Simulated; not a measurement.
Settings compared: Li2CaSiO4

input.yaml:

```yaml
crystal:
  lattice:
    - [-2.559684, 2.559684, 3.2895]
    - [2.559684, -2.559684, 3.2895]
    - [2.559684, 2.559684, -3.2895]
  atoms:
    - { symbol: Si, position: [0.0, 0.0, 0.0] }
    - { symbol: Ca, position: [0.5, 0.5, 0.0] }
    - { symbol: O, position: [0.331, 0.331, 0.378] }
    - { symbol: O, position: [0.669, 0.047, 0.0] }
    - { symbol: O, position: [0.953, 0.953, 0.622] }
    - { symbol: O, position: [0.047, 0.669, 0.0] }
    - { symbol: Li, position: [0.75, 0.25, 0.5] }
    - { symbol: Li, position: [0.25, 0.75, 0.5] }
  symmetry: { tolerance: 0.0003 }
kpoints:
  mp_grid: { grid: [5, 5, 5], shift: [0, 0, 0] }
magnetization:
  spin_polarized: false
scf:
  occupations: { method: fermi_dirac, width: 0.0999 }
hamiltonian:
  pseudopotentials: { kind: paw }
  xc: r2scan
total_charge: 1
basis:
  ecutwfc: 500
output:
  forces: true
  stress: true
  eigenvalues: true
  write_density: true
  write_potential: true
  elf: true
  volumetric_format: npy
```

Launch command:

```bash
dft run input.yaml --threads 1 --pin off --max-ram 2560MiB --backend cpu --events-out ev --progress --plain --runs-dir out
```

Origin of the cell: a database entry, scaled a little.

Output of this run (shortened):

```
Pseudopotentials: kind: paw
Pseudopotential: Si, paw, valence charge 4, recommended cutoff 500 eV (meta_gga), Si.paw
Pseudopotential: Ca, paw, valence charge 10, recommended cutoff 500 eV (meta_gga), Ca.paw
Pseudopotential: O, paw, valence charge 6, recommended cutoff 500 eV (meta_gga), O.paw
Pseudopotential: Li, paw, valence charge 3, recommended cutoff 500 eV (meta_gga), Li.paw
Functional definition: r2SCAN
  exchange = r2scan_x(k0 = k0, k1 = k1, a1 = a1)
  correlation = r2scan_c
Crystal: 8 atoms, lattice volume = 86.211 Å³
Basis set: ecut = 500 eV, 2179 PW (Γ), exchange–correlation on 144×144×144 points (64 copies of the dense FFT grid, shifted against one another)
Bands: 30, of which v1, the nominal top of the filled ones, is band 22 counted from 1 (21 counted from 0)
[… 14 lines left out …]
Initial density: superposition of atomic densities (neutral atoms scaled as one to the charged cell's electrons: chi_scale 0, normalization atom), corrected by the library's trained network
Functional: x = r2scan, c = r2scan; τ floored in thin density (d = 2e-4 eV/Å³)
SCF iter   1: F=—  HF=-5162.606190 eV  Δρ=3.71e-2  dr2=8.62e-1  dr2_τ=3.66e-1
SCF iter   2: F=—  HF=-5162.561490 eV  Δρ=1.44e-2  dr2=1.56e-1  dr2_τ=1.30e-2  defer=38
SCF iter   3: F=—  HF=-5162.544227 eV  Δρ=4.79e-3  dr2=2.65e-2  dr2_τ=1.13e-3  defer=38
SCF iter   4: F=—  HF=-5162.538597 eV  Δρ=1.49e-3  dr2=2.60e-3  dr2_τ=1.24e-4  defer=38
SCF iter   5: F=—  HF=-5162.538567 eV  Δρ=3.68e-4  dr2=2.24e-4  dr2_τ=7.79e-6  defer=38
SCF iter   6: F=—  HF=-5162.538566 eV  Δρ=1.08e-4  dr2=1.41e-5  dr2_τ=4.85e-7  defer=38
SCF iter   7: F=—  HF=-5162.538573 eV  Δρ=2.73e-5  dr2=6.63e-7  dr2_τ=5.02e-8  defer=38
SCF iter   8: F=-5162.538573 eV  HF=-5162.538573 eV  Δρ=5.20e-6  dr2=2.67e-8  dr2_τ=2.71e-9
SCF 1 converged in 8 iterations: F = -5162.538573 eV  dr2 = 2.67e-8
SCF converged after 8 iterations
Free energy (F): -5162.538573 eV
Harris-Foulkes:  -5162.538573 eV  (|F-HF|=8.47e-9)
Internal energy: -5162.358334 eV  (E = F + TS)
E sigma→0 (E₀):  -5162.448454 eV
Entropy (-TS):   -0.180239 eV (-22.530 meV/atom)
Fermi energy:    4.059156 eV
--- Per-component energies (eV) ---
  E_band       = -369.215849
  E_kinetic    = 1064.768175
  E_local      = -2290.362696  (includes V_loc(G=0)·N_el)
  E_nonlocal   = 207.398573
  E_hartree    = 769.626352
  E_xc         = -498.305073
  E_vxc        = -692.002812  (∫ρ·V_xc dr)
  E_paw        = -2065.844783  (= ΣΔE_a)
  E_vpaw       = -242.269770  (= ΣTr[D̂ρ^β])
  E_aug_tail   = 0.003803  (compensation charges beyond the density's cutoff)
  E_vtau       = 43.997339  (kinetic-family band-sum trace: ∫τ·v_τ [+ j·A + Jᵃ·Aᵃ] dr)
  E_ewald      = -2349.217824
  E_core_change = -0.424862  (= ΣΔE_core)
  E_smearing   = -0.180239  (= −TS)
  E_deformation_potential = 16.343941  (in the stress; not in F)
  Σ components = -5162.538573   (vs F -5162.538573, Δ=0.00e0)
--- Forces (eV/Å), atoms counted from 1 ---
[… 3 lines left out …]
  atom   4  O     -0.260054     0.260054     0.282658
  atom   5  O      0.260054     0.260054    -0.282658
  atom   6  O      0.260054    -0.260054     0.282658
  atom   7  Li     0.000000     0.000000    -0.000000
  atom   8  Li     0.000000     0.000000    -0.000000
  max |Σ_I F_I| component: 5.55e-17 eV/Å
--- Stress (GPa, compression-positive) ---
        7.642415       0.000000       0.000000
       -0.000000       7.642415       0.000000
        0.000000       0.000000       7.254557
  P = ⅓ Tr σ = 7.5131 GPa (75.131 kbar)
```

The same input was run again with these changes:

1. `kpoints.mp_grid.shift` [0, 0, 0] → [0.5, 0.5, 0.5]; `scf.mixing.preconditioner` default → none
2. `accuracy` default → low; `scf.convergence.dr2_threshold` default → 0.0001; `basis.ecutwfc` 500 → "400 eV"
3. `basis.ecutwfc` 500 → "350 eV"; `hamiltonian.xc` r2scan → pbesol; `scf.mixing.algorithm` default → msr1; `scf.mixing.beta` default → 0.1
4. `scf.NELM` default → 60; `scf.max_iter` default → 100

```json
{"run": "base", "end": "converged", "SCF iterations": "8", "P (GPa)": "–", "max force component (eV/Å)": "0.283", "moment (μB)": "–", "ΔE(σ→0) (meV/atom)": "0"}
{"run": "1", "end": "converged", "SCF iterations": "7", "P (GPa)": "–", "max force component (eV/Å)": "0.283", "moment (μB)": "–", "ΔE(σ→0) (meV/atom)": "0.21"}
{"run": "2", "end": "converged", "SCF iterations": "6", "P (GPa)": "–", "max force component (eV/Å)": "0.284", "moment (μB)": "–", "ΔE(σ→0) (meV/atom)": "4.93"}
{"run": "3", "end": "converged", "SCF iterations": "9", "P (GPa)": "–", "max force component (eV/Å)": "0.124", "moment (μB)": "–", "ΔE(σ→0) (meV/atom)": "–"}
{"run": "4", "end": "input refused", "SCF iterations": "0", "P (GPa)": "–", "max force component (eV/Å)": "–", "moment (μB)": "–", "ΔE(σ→0) (meV/atom)": "–"}
```

Energies are compared only where functional, datasets, charge and starting cell are the same.

Not properties of the system: run 2 (too coarse or loose: `accuracy` = low, `scf.convergence.dr2_threshold` = 0.0001), run 3 (too coarse or loose: `basis.ecutwfc` = "350 eV").

Caveats of the base run: charged cell with a uniform background, whose pressure depends on convention; no moments, though an odd count or open d shells may carry them; the k mesh is coarse if the cell is a metal.

Run 2: the SCF threshold is loose for forces; the cutoff lies below the datasets' advice.
Run 3: the cutoff lies below the datasets' advice.

Time of the base run: 14 s on 1 thread of Arm Neoverse V2, with other jobs on the host, peak memory 0.51 GiB, from the program's own first density.
